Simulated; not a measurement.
GdZn: the change of pressure and energy less free atoms with volume scale

All results are calculated. Periodic Kohn-Sham DFT of a crystal at fixed atoms, scaled to volume_scale times the given cell; pressure positive in compression, energy less spherical unpolarised free atoms, largest_vzz the field gradient of largest size among the nuclei.

The cell before it is scaled or strained (space group Pm-3m, No. 221):
```
GdZn
1.0
      3.6180     0.0000     0.0000
      0.0000     3.6180     0.0000
      0.0000     0.0000     3.6180
Gd Zn
1 1
Direct
  0.00000 0.00000 0.00000
  0.50000 0.50000 0.50000
```

Settings of every row: method all-electron LAPW; functional PBE; relativity scalar; k mesh 10x10x10; filling fermi-dirac; smearing width 0.05 eV; basis error target 0.5 meV/atom; nucleus gaussian.

Atom:
| element | start moment (bohr magneton) |
| --- | --- |
| Gd | 7 |
| Zn | 0 |

Limits: no spin-orbit coupling on heavy atoms; open f shell, the state may not be the lowest; with one magnetic atom in the cell only parallel moments are possible.

| row | volume scale | V (Å³/atom) | pressure (GPa) | energy less free atoms (eV/atom) | cell moment (bohr magneton) |
| --- | --- | --- | --- | --- | --- |
| 1 | 0.96 | 22.732 | 1.819 | -7.9646 | 7.522 |
| 2 | 0.98 | 23.206 | 0.596 | -7.9681 | 7.52 |
| 3 | 1 | 23.68 | ? | ? | ? |
| 4 | 1.02 | 24.153 | -1.494 | -7.9653 | 7.514 |
| 5 | 1.04 | 24.627 | -2.386 | -7.9595 | 7.51 |

Question: what pressure and energy less free atoms should row 3 give?

Worked fit of pressure. Take u = (V_r/V)^(2/3) − 1 with V_r = 23.679 Å³ an atom, which is twice the finite (Eulerian) strain; such expansions in the strain, on which the Birch-Murnaghan equation of state is built, carry the rest volume and the bulk modulus. The shown rows have u = 0.02758, 0.01354, -0.01313, -0.02583. Least squares give pressure = −0.5026 + 78.345 × u + 210.9 × u² GPa; a straight line predicts inner rows, each left out in turn, worse (root mean square 0.087 against 0.0022 GPa). The rows lie off it by 0.000, -0.001, 0.001, 0.000. The withheld row has u = -3e-05, so the fit gives −0.5026 + 78.345 × (-3e-05) + 210.9 × (-3e-05)² = -0.505 GPa.

The calculation gave -0.504 GPa. The fit lies 0.001 GPa (0.024 % of the column's range) below it, one unit of the last digit.

Worked fit of energy less free atoms. Take u = (V_r/V)^(2/3) − 1 with V_r = 23.679 Å³ an atom, which is twice the finite (Eulerian) strain; such expansions in the strain, on which the Birch-Murnaghan equation of state is built, carry the rest volume and the bulk modulus. The shown rows have u = 0.02758, 0.01354, -0.01313, -0.02583. Least squares give energy less free atoms = −7.96824 − 0.1104 × u + 8.81 × u² eV/atom; a straight line predicts inner rows, each left out in turn, worse (root mean square 0.0036 against 6.2e-05 eV/atom). All shown rows lie on it to the printed digit. The withheld row has u = -3e-05, so the fit gives −7.96824 − 0.1104 × (-3e-05) + 8.81 × (-3e-05)² = -7.9682 eV/atom.

The calculation gave -7.9682 eV/atom. The fit meets it to the printed digit.

The other values of row 3: cell moment 7.518 bohr magneton.

Time and hardware: 5 timed runs behind this (inputs of 2 atoms) needed 56 to 77 s of wall time each (median 62 s), on one thread of Arm Neoverse V1. Launch command: `dft run input.yaml --threads 1 --pin off --max-ram 3072MiB --backend cpu --events-out ev --progress --plain --runs-dir out`. The hosts were shared, so the times are rough. The program was a development build.
